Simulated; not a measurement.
# CoO (P3m1): settings compared, part 2 of 3

### 3 Single point, LDA, collinear spin, ferromagnetic start, 10.88 Å³/atom (volume scaled by 0.94)

input.yaml

```yaml
crystal:
  lattice:
    - [3.1323693509, 0.0, 0.0]
    - [-1.5661846755, 2.712711432, 0.0]
    - [0.0, 0.0, 5.1219713984]
  atoms:
    - { symbol: Co, position: [0.3333333333, 0.6666666667, 0.50336241], spin: 2.0 }
    - { symbol: Co, position: [0.0, 0.0, 0.00347414], spin: 2.0 }
    - { symbol: O, position: [0.3333333333, 0.6666666667, 0.8715556] }
    - { symbol: O, position: [0.0, 0.0, 0.37160885] }
hamiltonian:
  xc: lda
  pseudopotentials: { kind: paw }
magnetization:
  spin_polarized: true
kpoints:
  mp_grid: { grid: [10, 10, 5] }
scf:
  occupations: { method: fermi_dirac, width: 0.05 }
output:
  forces: true
  stress: true
  eigenvalues: true
```

Potentials or basis: built-in PAW.

Command:

```bash
dft run input.yaml --threads 2 --pin off --max-ram 5632MiB --backend cpu --events-out ev --progress --plain --runs-dir out
```

Standard output:

```text
Warning: RAYON_NUM_THREADS=2 ignored (pool sized by the plan → 2); use --threads N
Engine: dft, aarch64-unknown-linux-gnu
Pseudopotentials: kind: paw
Pseudopotential: Co, paw, valence charge 17, recommended cutoff 420 eV (normal), Co.paw
Pseudopotential: O, paw, valence charge 6, recommended cutoff 420 eV (normal), O.paw
Functional definition: SPW92
  exchange = slater_x
  correlation = pw_c
Crystal: 4 atoms, lattice volume = 43.522 Å³
Basis set: ecut = 420 eV, 845 PW (Γ)
Bands: 30, of which v1, the nominal top of the filled ones, is band 23 counted from 1 (22 counted from 0)
Symmetry: 6 space group operations
Space group: P3m1 (ITA 156), of the structure as read, at distance tolerance 3.5e-5 Å
Magnetic group: BNS 156.49 (UNI 1279), of the structure as read, at distance tolerance 3.5e-5 Å
k-points: 58 of 500 (time reversal used)
Non-local potential: Co, projectors of the file, l = 0: 3, l = 1: 2, l = 2: 3, l = 3: 1
Non-local potential: O, projectors of the file, l = 0: 2, l = 1: 2, l = 2: 1
PAW form: soft (Blöchl's): semilocal exchange-correlation on the pseudo side does not see the compensation charge
PAW frozen core: Co, regenerated for the run's functional, and the local potential with it (the file was generated under x = pbe(κ = 0.804, μ = 0.2195149727645171), c = pbe(β = 0.06672455060314922))
PAW frozen core: O, regenerated for the run's functional, and the local potential with it (the file was generated under x = pbe(κ = 0.804, μ = 0.2195149727645171), c = pbe(β = 0.06672455060314922))
PAW one-centre angular grid: Co, 590 points (default); XC on 64 Gauss nodes
PAW one-centre angular grid: O, 110 points (default); XC on 64 Gauss nodes
Initial density: superposition of atomic densities (chi_scale 0.1, normalization cell, long waves kept (reshape's long-wave potential 0.00 eV rms))
Starting moments: Σ|m| = 4 μB on 2 of 4 sites
Initial wavefunctions: pseudopotential atomic-orbital guess
Functional: x = slater, c = lda
SCF iter   1: F=—  HF=-11230.571320 eV  |F-HF|=—  |Δ(HF+E_count)|=         —  Δρ=1.01e-1 (↑6.98e-2 ↓1.01e-1)  dr2=9.43e0  dr2_m=1.77e-1  M=3.683 μB ∫|m|=3.684 μB  β_m=0.30  ethr=3.10e-3  ⟨swp⟩=5.6  Hψ=12622  notcnv=0
Mixer restart at iter 1: flushing history
preconditioner: auto → Kerker (q_TF=auto, 2.754 Å⁻¹)  [metal: Δε(μ)=0.015 eV  Ē_g=9.934 eV  σ=0.050 eV  W_gap=0.07  n_scr=22 (ndim 8)  ℏωp=30.8 eV  f_vac=0.000  D(μ)=4.13/eV (n_scr^D=42)]
spin=Collinear: Kerker preconditioning applied to the charge; magnetization (m = ρ↑ − ρ↓) channel mixes plain (no charge-response kernel on spin).
SCF iter   2: F=—  HF=-11232.294523 eV  |F-HF|=—  |Δ(HF+E_count)|=    1.72e0  Δρ=4.61e-2 (↑4.61e-2 ↓3.90e-2)  dr2=1.55e0  dr2_m=3.31e-1  M=4.373 μB ∫|m|=4.375 μB  β_m=0.37  ethr=3.10e-3  ⟨swp⟩=3.8  Hψ=8070  notcnv=0  defer=47
SCF iter   3: F=—  HF=-11233.007413 eV  |F-HF|=—  |Δ(HF+E_count)|=   7.13e-1  Δρ=2.60e-2 (↑2.56e-2 ↓2.60e-2)  dr2=5.47e-1  dr2_m=1.32e-1  M=4.471 μB ∫|m|=4.473 μB  β_m=0.58  ethr=3.10e-3  ⟨swp⟩=2.0  Hψ=5064  notcnv=0  defer=62
SCF iter   4: F=—  HF=-11233.197617 eV  |F-HF|=—  |Δ(HF+E_count)|=   1.90e-1  Δρ=7.83e-3 (↑7.83e-3 ↓6.90e-3)  dr2=4.98e-2  dr2_m=2.68e-3  M=4.531 μB ∫|m|=4.539 μB  β_m=0.79  ethr=1.19e-3  ⟨swp⟩=2.6  Hψ=5826  notcnv=0  defer=62
SCF iter   5: F=—  HF=-11233.207565 eV  |F-HF|=—  |Δ(HF+E_count)|=         —  Δρ=1.24e-2 (↑5.24e-3 ↓1.24e-2)  dr2=2.36e-2  dr2_m=2.78e-2  M=4.715 μB ∫|m|=4.725 μB  β_m=0.79  ethr=1.08e-4  ⟨swp⟩=2.0  Hψ=7812  notcnv=0  defer=77
Mixer restart at iter 5: flushing history
[... 19 lines left out ...]
SCF iter  23: F=—  HF=-11233.358158 eV  |F-HF|=—  |Δ(HF+E_count)|=   2.16e-6  Δρ=1.47e-4 (↑1.47e-4 ↓7.69e-5)  dr2=5.60e-6  dr2_m=4.23e-6  M=-0.003 μB ∫|m|=4.266 μB  β_m=0.98  ethr=1.04e-8  ⟨swp⟩=2.1  Hψ=5460  notcnv=0  defer=36
SCF iter  24: F=—  HF=-11233.358158 eV  |F-HF|=—  |Δ(HF+E_count)|=   1.88e-8  Δρ=4.05e-5 (↑3.99e-5 ↓4.05e-5)  dr2=2.55e-6  dr2_m=4.63e-8  M=-0.003 μB ∫|m|=4.266 μB  β_m=0.90  ethr=1.04e-8  ⟨swp⟩=1.7  Hψ=3795  notcnv=0  defer=36
SCF iter  25: F=—  HF=-11233.358158 eV  |F-HF|=—  |Δ(HF+E_count)|=   1.58e-7  Δρ=7.05e-6 (↑6.23e-6 ↓7.05e-6)  dr2=8.84e-9  dr2_m=1.50e-8  M=-0.003 μB ∫|m|=4.266 μB  β_m=0.92  ethr=5.55e-9  ⟨swp⟩=1.9  Hψ=3848  notcnv=0  defer=36
SCF iter  26: F=-11233.358158 eV  HF=-11233.358158 eV  |F-HF|=1.38e-8  |Δ(HF+E_count)|=   5.62e-9  Δρ=6.12e-6 (↑6.12e-6 ↓1.41e-6)  dr2=1.65e-8  dr2_m=3.16e-9  M=-0.003 μB ∫|m|=4.267 μB  ethr=1.92e-11  ⟨swp⟩=3.4  Hψ=11477  notcnv=0
SCF 1 converged in 26 iterations: F = -11233.358158 eV  dr2 = 1.65e-8
WARN: the starting moments were not kept: 1 of 2 ended reversed and 1 kept their direction, counting a site from 0.1 μB. The largest reversed, site 1 (counted from 0, in the order of the report's site_moments_mub), started with +2.0 μB and closes at -1.8e0 μB in its sphere. The net magnetisation is 2.7e-3 μB in size, at most 0.1 of the 4 μB that the starting moments add up to as vectors. The SCF closed on another magnetic arrangement than the starting moments describe; that does not show which of the two is lower. To try another start: change the starting moments (crystal.atoms[].spin, magnetization.per_species, magnetization.initial_magnetization, or on a non-collinear deck that types none of these the spinor_matrix: blocks that start its atoms; where the total moment is fixed, keep their sum and leave initial_magnetization as it is; typed ones take the place of any that the run laid by itself, positive ones on a crystal's lanthanoids without a Hubbard term where scf.initial_density.shell_occupations: [] is typed); see also scf.mixing.spin_hold.
SCF converged after 26 iterations
Magnetization: -0.0028 μB (22.9986 up, 23.0014 down)
Absolute magnetization: 4.2666 μB (∫|ρ↑−ρ↓|, with the PAW one-centre terms)
Spin contamination: 1.8783 ħ² per cell (⟨S²⟩ above its minimum at these occupations)
Per-site moments (μB) at R_I (Å): [(1.8026535755053146, 0.7779234326595834), (-1.8044871948871086, 0.7777998753435399), (-0.12492879093152148, 0.7779234326595834), (0.12437755476226357, 0.7777998753435399)]
Free energy (F): -11233.358158 eV
Harris-Foulkes:  -11233.358158 eV  (|F-HF|=1.38e-8)
Internal energy: -11233.310651 eV  (E = F + TS)
E sigma→0 (E₀):  -11233.334405 eV
Entropy (-TS):   -0.047507 eV (-11.877 meV/atom)
Fermi energy:    11.642178 eV
--- Per-component energies (eV) ---
  E_band       = -713.264187
  E_kinetic    = 1239.356099
  E_local      = -7625.823988  (includes V_loc(G=0)·N_el)
  E_nonlocal   = 1036.137262
  E_hartree    = 3139.663041
  E_xc         = -452.562023
  E_vxc        = -585.669245  (∫ρ·V_xc dr)
  E_paw        = -3203.219774  (= ΣΔE_a)
  E_vpaw       = -1056.603625  (= ΣTr[D̂ρ^β])
  E_aug_tail   = 0.004840  (compensation charges beyond the density's cutoff)
  E_ewald      = -5367.896453
  E_core_change = 1.030344  (= ΣΔE_core)
  E_smearing   = -0.047507  (= −TS)
  E_closure    = 0.000000  (closes the sum)
  Σ components = -11233.358158   (vs F -11233.358158, Δ=0.00e0)
--- Forces (eV/Å), atoms counted from 1 ---
  atom   1  Co    -0.00000000    -0.00000000    -0.02653896
  atom   2  Co     0.00000000     0.00000000    -0.03010893
  atom   3  O     -0.00000000     0.00000000     0.02804122
  atom   4  O      0.00000000     0.00000000     0.02862435
  max |Σ_I F_I| component: 1.77e-5 eV/Å
--- Stress (GPa, compression-positive) ---
      -13.215625      -0.000000      -0.000000
       -0.000000     -13.215625       0.000000
       -0.000000       0.000000      -8.640679
  P = ⅓ Tr σ = -11.6906 GPa (-116.906 kbar)
--- Band table (eV; the first three rows and the last of 116) ---
  k-point 0 ↑: bands = ["-83.9251", "-81.7007", "-47.7940", "-47.5194", "-47.5194", "-45.5552", "-45.4031", "-45.4031", "-8.6219", "-7.8320", "4.1150", "5.3424", "5.3772", "5.3772", "6.0890", "6.0890", "9.4075", "9.4075", "10.0040", "10.7404", "10.7404", "11.8141", "11.8141", "11.9159", "13.1166", "13.4805", "13.4805", "17.3612", "19.0221", "25.6534"]
  k-point 1 ↑: bands = ["-83.9250", "-81.7007", "-47.7940", "-47.5194", "-47.5194", "-45.5553", "-45.4031", "-45.4031", "-8.5551", "-7.9025", "4.1528", "5.1501", "5.3814", "5.3814", "6.0648", "6.0648", "9.4446", "9.4446", "10.1959", "10.7612", "10.7612", "11.8360", "11.8360", "12.1671", "13.2248", "13.4181", "13.4181", "16.5452", "19.8068", "24.6702"]
  k-point 2 ↑: bands = ["-83.9250", "-81.7007", "-47.7939", "-47.5194", "-47.5194", "-45.5553", "-45.4030", "-45.4030", "-8.3939", "-8.0698", "4.2992", "4.7692", "5.3890", "5.3890", "6.0254", "6.0254", "9.5067", "9.5067", "10.5525", "10.7864", "10.7864", "11.8874", "11.8874", "12.3419", "13.3065", "13.3065", "13.9416", "15.2330", "21.1428", "22.7873"]
  k-point 57 ↓: bands = ["-83.9253", "-81.6993", "-47.7941", "-47.5384", "-47.5332", "-45.5519", "-45.4240", "-45.4180", "-7.8107", "-7.5819", "4.5547", "4.6342", "4.9852", "5.2665", "6.0177", "6.2785", "8.9293", "9.6273", "10.0708", "10.1663", "10.4570", "10.6586", "11.3109", "11.6640", "12.1913", "12.4262", "18.6168", "19.0296", "19.9833", "20.2863"]
```

Wall time 25 s (2 threads of Arm Neoverse V1, shared host); peak memory 0.42 GiB.

Results:

| Property | Result |
| --- | --- |
| Free energy | -11233.3582 eV |
| Pressure | -11.7 GPa |
| Largest force | 0.030 eV/Å |
| Band gap on the k mesh | none (metal or under the smearing width) |
| Net moment | 0.00 μB per cell |
| Absolute moment | 4.27 μB per cell |
| Site moments | Co +1.80, -1.80; O -0.12, +0.12 μB |

Caveat: the pressure holds a Pulay correction of +0.9 GPa for the finite cutoff; semilocal functionals often make such compounds metallic where correlation or magnetic order opens a gap, which also shifts bond lengths; the PAW data sets come from PBE, with cores solved anew for the run's functional, which leaves a small shift of forces and pressure; the starting moments weren't kept.

### 4 Single point, LDA, collinear spin, ferromagnetic start, 11.11 Å³/atom (volume scaled by 0.96)

Changes to input.yaml since step 3:

```diff
@@ -2,5 +2,5 @@
   lattice:
-    - [3.1323693509, 0.0, 0.0]
-    - [-1.5661846755, 2.712711432, 0.0]
-    - [0.0, 0.0, 5.1219713984]
+    - [3.1544290168, 0.0, 0.0]
+    - [-1.5772145085, 2.731815663, 0.0]
+    - [0.0, 0.0, 5.158042808]
   atoms:
```

Command:

```bash
dft run input.yaml --threads 2 --pin off --max-ram 5632MiB --backend cpu --events-out ev --progress --plain --runs-dir out
```

Run time: 25 s. Hardware: 2 threads of Arm Neoverse V1, shared host; peak memory 0.42 GiB.

It converged, with:

* Free energy: -11233.2835 eV
* Pressure: -14.0 GPa
* Largest force: 0.007 eV/Å
* Band gap on the k mesh: none (metal or under the smearing width)
* Net moment: 0.00 μB per cell
* Absolute moment: 4.43 μB per cell
* Site moments: Co +1.87, -1.87; O -0.13, +0.13 μB

Caveat: the pressure holds a Pulay correction of +0.9 GPa for the finite cutoff; semilocal functionals often make such compounds metallic where correlation or magnetic order opens a gap, which also shifts bond lengths; the PAW data sets come from PBE, with cores solved anew for the run's functional, which leaves a small shift of forces and pressure; the starting moments weren't kept.

### 5 Single point, LDA, collinear spin, ferromagnetic start, 11.34 Å³/atom (volume scaled by 0.98)

Changes to input.yaml since step 4:

```diff
@@ -2,5 +2,5 @@
   lattice:
-    - [3.1544290168, 0.0, 0.0]
-    - [-1.5772145085, 2.731815663, 0.0]
-    - [0.0, 0.0, 5.158042808]
+    - [3.1761843872, 0.0, 0.0]
+    - [-1.5880921936, 2.7506563664, 0.0]
+    - [0.0, 0.0, 5.1936166411]
   atoms:
```

Command:

```bash
dft run input.yaml --threads 2 --pin off --max-ram 5632MiB --backend cpu --events-out ev --progress --plain --runs-dir out
```

It took 24 s on 2 threads of Arm Neoverse V1, shared host; peak memory 0.43 GiB.

It converged, with:

```
Free energy            : -11233.1963 eV
Pressure               : -16.1 GPa
Largest force          : 0.031 eV/Å
Band gap on the k mesh : none (metal or under the smearing width)
Net moment             : 0.00 μB per cell
Absolute moment        : 4.56 μB per cell
Site moments           : Co +1.93, -1.93; O -0.14, +0.14 μB
```

Caveat: the pressure holds a Pulay correction of +0.9 GPa for the finite cutoff; semilocal functionals often make such compounds metallic where correlation or magnetic order opens a gap, which also shifts bond lengths; the PAW data sets come from PBE, with cores solved anew for the run's functional, which leaves a small shift of forces and pressure; the starting moments weren't kept.

### 6 Single point, LDA, collinear spin, ferromagnetic start, 11.58 Å³/atom

Changes to input.yaml since step 5:

```diff
@@ -2,5 +2,5 @@
   lattice:
-    - [3.1761843872, 0.0, 0.0]
-    - [-1.5880921936, 2.7506563664, 0.0]
-    - [0.0, 0.0, 5.1936166411]
+    - [3.1976457435, 0.0, 0.0]
+    - [-1.5988228718, 2.7692424462, 0.0]
+    - [0.0, 0.0, 5.22870971]
   atoms:
@@ -23 +23,5 @@
   eigenvalues: true
+  write_density: true
+  write_potential: true
+  elf: true
+  volumetric_format: npy
```

Potentials or basis: built-in PAW.

Command:

```bash
dft run input.yaml --threads 2 --pin off --max-ram 5632MiB --backend cpu --events-out ev --progress --plain --runs-dir out
```

It took 27 s on 2 threads of Arm Neoverse V1, shared host; peak memory 0.43 GiB.

The run converged. Its results:

| Quantity | Value |
| --- | --- |
| Free energy | -11233.0974 eV |
| Pressure | -18.0 GPa |
| Largest force | 0.047 eV/Å |
| Band gap on the k mesh | none (metal or under the smearing width) |
| Net moment | 0.00 μB per cell |
| Absolute moment | 4.68 μB per cell |
| Site moments | Co +1.98, -1.98; O -0.15, +0.15 μB |

Caveat: the pressure holds a Pulay correction of +0.9 GPa for the finite cutoff; semilocal functionals often make such compounds metallic where correlation or magnetic order opens a gap, which also shifts bond lengths; the PAW data sets come from PBE, with cores solved anew for the run's functional, which leaves a small shift of forces and pressure; the starting moments weren't kept.

### 7 Single point, LDA, collinear spin, ferromagnetic start, 11.81 Å³/atom (volume scaled by 1.02)

Changes to input.yaml since step 6:

```diff
@@ -2,5 +2,5 @@
   lattice:
-    - [3.1976457435, 0.0, 0.0]
-    - [-1.5988228718, 2.7692424462, 0.0]
-    - [0.0, 0.0, 5.22870971]
+    - [3.2188228225, 0.0, 0.0]
+    - [-1.6094114113, 2.7875823346, 0.0]
+    - [0.0, 0.0, 5.2633379358]
   atoms:
```

Command:

```bash
dft run input.yaml --threads 2 --pin off --max-ram 5632MiB --backend cpu --events-out ev --progress --plain --runs-dir out
```

Wall time 27 s (2 threads of Arm Neoverse V1, shared host); peak memory 0.43 GiB.

It converged, with:

- Free energy: -11232.9881 eV
- Pressure: -19.7 GPa
- Largest force: 0.057 eV/Å
- Band gap on the k mesh: none (metal or under the smearing width)
- Net moment: 0.00 μB per cell
- Absolute moment: 4.78 μB per cell
- Site moments: Co +2.02, -2.02; O -0.16, +0.15 μB

Caveat: the pressure holds a Pulay correction of +0.8 GPa for the finite cutoff; semilocal functionals often make such compounds metallic where correlation or magnetic order opens a gap, which also shifts bond lengths; the PAW data sets come from PBE, with cores solved anew for the run's functional, which leaves a small shift of forces and pressure; the starting moments weren't kept.

### 8 Single point, LDA, collinear spin, ferromagnetic start, 12.04 Å³/atom (volume scaled by 1.04)

Changes to input.yaml since step 7:

```diff
@@ -2,5 +2,5 @@
   lattice:
-    - [3.2188228225, 0.0, 0.0]
-    - [-1.6094114113, 2.7875823346, 0.0]
-    - [0.0, 0.0, 5.2633379358]
+    - [3.2397248551, 0.0, 0.0]
+    - [-1.6198624276, 2.8056840258, 0.0]
+    - [0.0, 0.0, 5.2975164125]
   atoms:
```

Command:

```bash
dft run input.yaml --threads 2 --pin off --max-ram 5632MiB --backend cpu --events-out ev --progress --plain --runs-dir out
```

Run time: 28 s. Hardware: 2 threads of Arm Neoverse V1, shared host; peak memory 0.44 GiB.

Results (log left out):

* Free energy: -11232.8694 eV
* Pressure: -21.3 GPa
* Largest force: 0.061 eV/Å
* Band gap on the k mesh: none (metal or under the smearing width)
* Net moment: 0.00 μB per cell
* Absolute moment: 4.87 μB per cell
* Site moments: Co +2.06, -2.06; O -0.16, +0.16 μB

Caveat: the pressure holds a Pulay correction of +0.8 GPa for the finite cutoff; semilocal functionals often make such compounds metallic where correlation or magnetic order opens a gap, which also shifts bond lengths; the PAW data sets come from PBE, with cores solved anew for the run's functional, which leaves a small shift of forces and pressure; the starting moments weren't kept.

### 9 Single point, LDA, collinear spin, ferromagnetic start, 12.27 Å³/atom (volume scaled by 1.06)

Changes to input.yaml since step 8:

```diff
@@ -2,5 +2,5 @@
   lattice:
-    - [3.2397248551, 0.0, 0.0]
-    - [-1.6198624276, 2.8056840258, 0.0]
-    - [0.0, 0.0, 5.2975164125]
+    - [3.2603606016, 0.0, 0.0]
+    - [-1.6301803009, 2.8235551065, 0.0]
+    - [0.0, 0.0, 5.331259465]
   atoms:
```

Potentials or basis: built-in PAW.

Command:

```bash
dft run input.yaml --threads 2 --pin off --max-ram 5632MiB --backend cpu --events-out ev --progress --plain --runs-dir out
```

Wall time 28 s (2 threads of Arm Neoverse V1, shared host); peak memory 0.44 GiB.

Results (log left out):

```
Free energy            : -11232.7427 eV
Pressure               : -22.7 GPa
Largest force          : 0.062 eV/Å
Band gap on the k mesh : none (metal or under the smearing width)
Net moment             : 0.00 μB per cell
Absolute moment        : 4.94 μB per cell
Site moments           : Co +2.09, -2.09; O -0.16, +0.16 μB
```

Caveat: the pressure holds a Pulay correction of +0.8 GPa for the finite cutoff; semilocal functionals often make such compounds metallic where correlation or magnetic order opens a gap, which also shifts bond lengths; the PAW data sets come from PBE, with cores solved anew for the run's functional, which leaves a small shift of forces and pressure; the starting moments weren't kept.

### 10 Equation of state, LDA, collinear spin, ferromagnetic start

Potentials or basis: built-in PAW.

No new run: the results of the series are fitted here.

Results:

| Quantity | Value |
| --- | --- |
| Equilibrium volume | 9.99 Å³/atom (rough: see the caveat) |
| Bulk modulus at fixed shape and positions | 161 GPa (rough) |

Energy against volume, from the lowest point:
```
volume (Å³/atom)  energy (meV/atom)
          10.881               0.00
          11.112              18.67
          11.344              40.47
          11.575              65.18
          11.807              92.51
          12.038             122.19
          12.270             153.87
```

Caveat: the minimum lies near or beyond the end of the volumes run; the cell was scaled at fixed shape and fractional positions, which overstates the stiffness of a crystal with free parameters, most of all of layers and chains.

(Part 2 of 3 ends here.)
